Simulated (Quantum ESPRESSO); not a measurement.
## CaF2 (Fluorite): single point with PBE0

CaF2 (Fluorite):

```
CELL_PARAMETERS angstrom
0.00000 2.73100 2.73100
2.73100 0.00000 2.73100
2.73100 2.73100 0.00000
ATOMIC_POSITIONS crystal
Ca 0.00000 0.00000 0.00000
F 0.75000 0.75000 0.75000
F 0.25000 0.25000 0.25000
```

```json
{
  "Program": "Quantum ESPRESSO 7.5",
  "Task": "single point",
  "Functional": "PBE0",
  "Potentials or basis": "SG15 PBE 1.2",
  "Cutoff": "1197 eV",
  "Density cutoff": "4789 eV",
  "k mesh": "6 × 6 × 6",
  "Occupations": "fixed",
  "Spin": "no spin polarisation"
}
```

```
Band gap on the k mesh : 10.10 eV, indirect (least direct gap 10.37 eV)
```

Levels at points of the mesh, in eV from the valence-band top:
```
             k point  band 9  band 10  band 11  band 12  band 13  band 14  band 15  band 16
  (0.00, 0.00, 0.00)   -2.20    -0.27    -0.27    -0.27    10.10    12.58    12.58    14.84
 (0.00, 0.00, -0.50)   -1.36    -1.29    -0.89    -0.89    12.81    12.81    13.17    13.61
(0.00, -0.50, -0.50)   -1.75    -0.37    -0.37     0.00    11.24    12.95    13.64    14.47
```

It took 11 min on 4 MPI ranks on Arm Neoverse V1, with other jobs on the host, peak memory 7.4 GiB a rank.

 A k mesh can miss the band edges.
